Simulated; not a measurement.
Input and command of a plane-wave DFT calculation:

```yaml
crystal:
  lattice:
    - [0.0, 2.9305, 2.9305]
    - [2.9305, 0.0, 2.9305]
    - [2.9305, 2.9305, 0.0]
  atoms:
    - { symbol: In, position: [0.0, 0.0, 0.0] }
    - { symbol: P, position: [0.7244070978, 0.7755929022, 0.7244070978] }
basis:
  ecutwfc: 420
kpoints:
  mp_grid: { grid: [8, 8, 8] }
hamiltonian:
  xc: pbe
scf:
  occupations: { method: gaussian, width: 0.05 }
output:
  forces: true
  stress: true
  eigenvalues: true
```

```bash
dft run input.yaml --threads 1 --pin off --max-ram 2560MiB --backend cpu --events-out ev --progress --plain --runs-dir out
```

Processor: Arm Neoverse V1, 1 thread, on a host shared with other jobs.

Task: How long does it run, and how much memory does it take?

Result: About 7 s on 1 thread of Arm Neoverse V1, on a shared host, peak memory 0.36 GiB. It solves 13 bands at 95 k points (the mesh reduced by symmetry) with about 941 plane waves, in 6 SCF iterations.
